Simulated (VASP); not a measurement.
## MnO: single point with LDA+U

The system is MnO.

```
CELL_PARAMETERS angstrom
0.00000 2.22200 2.22200
2.22200 0.00000 2.22200
2.22200 2.22200 0.00000
ATOMIC_POSITIONS crystal
Mn 0.00000 0.00000 0.00000
O 0.50000 0.50000 0.50000
```

- Program: VASP 6.6.1
- Task: single point
- Functional: LDA
- Potentials or basis: VASP PAW LDA potentials, release 64 (Mn_pv, O)
- Cutoff: 520 eV
- k mesh: 7 × 7 × 7
- Occupations: gaussian, width 0.05 eV
- Spin: collinear spin, ferromagnetic start
- Starting moments: [4.0, 0.0] μB
- Fixed moment: 1 μB
- Hubbard terms: Mn d U = 5 eV
- Further INCAR settings: ALGO = Normal; EDIFF = 1e-06

```yaml
Pressure: -39.1 GPa
Net_moment: 1.00 μB per cell
Site_moments: Mn +1.01; O +0.00 μB
Valence_electrons_inside_the_program's_atomic_spheres: Mn 11.38; O 4.92
```

Eigenvalues of the final occupation matrices:
```
    site  spin  trace               eigenvalues
site 1 d     1   3.03  0.11 0.11 0.94 0.94 0.94
site 1 d     2   2.02  0.10 0.10 0.61 0.61 0.61
```

Wall time 8.3 s on 1 thread of Intel(R) Xeon(R) Platinum 8559C (Emerald Rapids), with other jobs on the host, peak memory 0.13 GiB.

Caveat: the moment is held away from its start; the pressure on the cell as given is tens of GPa; the total moment is fixed, so each spin has its own Fermi level; a cell with one magnetic atom can't hold antiferromagnetic order, which such compounds often take. The state reached can hang on the start; a lower one may exist.
